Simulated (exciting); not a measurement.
## AgZn: energy against volume and a worked fit

```
CELL_PARAMETERS angstrom
3.15600 0.00000 0.00000
0.00000 3.15600 0.00000
0.00000 0.00000 3.15600
ATOMIC_POSITIONS crystal
Ag 0.00000 0.00000 0.00000
Zn 0.50000 0.50000 0.50000
```

The cell was scaled at fixed shape and fractions and run with exciting, all-electron LAPW+lo, shipped species files, valence relativity iora*; PBEsol, k mesh 8 × 8 × 8 on the cell of 2 atoms, fermi-dirac occupations of 0.05 eV, no spin polarisation, no spin-orbit coupling. Energies are those that the program minimises, any entropy of the smearing included. For a metal such a mesh isn't converged to the digits shown.

```csv
V (Å³/atom),energy over the lowest row (meV/atom)
14.7744,4.31
15.0887,0.00
15.4031,0.85
15.7174,5.82
16.0318,?
16.3461,26.34
16.6605,41.36
```

Q: Fit the third-order Birch-Murnaghan form, give V0, B0 and B′, and predict the energy left open.

A: With y = (V0/V)^(2/3), E = E0 + (9 V0 B0/16) [(y - 1)³ B′ + (y - 1)² (6 - 4y)]. Least squares through the rows shown give V0 = 15.1970 Å³/atom, E0 = -0.17 meV, B0 = 114.0 GPa (1 eV/Å³ = 160.218 GPa) and B′ = 5.20, with a largest miss of 0.11 meV, so B0 and B′ are loose. At V = 16.0318 the form with these constants gives 14.44 meV; the run gave 14.50 meV an atom.
